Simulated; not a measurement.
H₂SO₄: gradients before and after relaxing the atoms

Start: a structure deposited in the COD.

```
H S O
1.0
     4.06550   -2.38365    0.00000
     4.06550    2.38365    0.00000
    -3.10536    0.00000    8.05568
H S O
4 2 8
Direct
  0.51400 0.20600 0.37400
  0.79400 0.48600 0.12600
  0.48600 0.79400 0.62600
  0.20600 0.51400 0.87400
  0.97200 0.02800 0.25000
  0.02800 0.97200 0.75000
  0.25700 0.07900 0.32600
  0.92100 0.74300 0.17400
  0.74300 0.92100 0.67400
  0.07900 0.25700 0.82600
  0.69700 0.25700 0.37500
  0.74300 0.30300 0.12500
  0.30300 0.74300 0.62500
  0.25700 0.69700 0.87500
```

Atom numbers follow the list; atoms alike are taken as one site, whose name carries the number of the first.

The numbers come from a DFT calculation (PBE, plane waves and PAW (field gradients read without the response of the frozen cores, which leaves them typically 4 to 6 % off), scalar-relativistic, 420 eV cutoff, Γ-centred 6×6×3 k-points, Fermi–Dirac smearing 0.02 eV).

The largest force at the start is 9.6 eV/Å. Relaxing the ions at fixed cell moves them by 0.220 Å at most (atom 5, S) and 0.134 Å rms.

```csv
site,atom,moved (Å),first shell before,first shell after,V_zz before (10²¹ V/m²),η before
H,1,0.131,1 O at 1.00 Å,1 O at 1.01 Å,3.13,0.12
S,5,0.220,4 O at 1.40–1.67 Å,4 O at 1.44–1.56 Å,-8.06,0.15
O7,7,0.061,1 S at 1.40 Å; also 1 H at 1.50 Å,1 S at 1.44 Å; also 1 H at 1.61 Å,12.78,0.18
O11,11,0.132,"1 H at 1.00 Å, 1 S at 1.67 Å, angle 123°","1 H at 1.01 Å, 1 S at 1.56 Å, angle 111°",18.64,0.58
```

Question: How do the gradients change?

Answer: 

```
site  atom  V_zz after  η after  change of V_zz
   H     1        2.74     0.15           -0.39
   S     5       -4.65     0.67           +3.41
  O7     7       13.89     0.06           +1.11
 O11    11       15.33     0.84           -3.31
```

The largest change of V_zz is on S, from -8.06 to -4.65. The whole tensor moves most on O11, by 7.52 along its most changed direction. In per cent, |V_zz| changes by -12 on H, -42 on S, -18 to +9 on O (all sites that start above 0.5). Where |V_zz| stays above 0.1, η moves most on S, from 0.15 to 0.67. Forces this large mark an entry whose positions are poorly determined or wrongly transcribed.

Before: The database positions are far from the calculated equilibrium, so these values describe the entry as written and may be far from the real compound's.
After: The database positions were far from equilibrium, so the relaxed structure may not be the compound's real one.

Run times: of two timed runs behind this (inputs of 14 atoms), the shorter needed 18 s of wall time and the longer 2.1 min, on one thread of Intel Xeon Platinum 8259CL (Skylake/Cascade Lake). Launch command: `dft run input.yaml --threads 1 --pin off --max-ram 3072MiB --backend cpu --events-out ev --progress --plain --runs-dir out`. The hosts were shared with other jobs. The program was a development build.
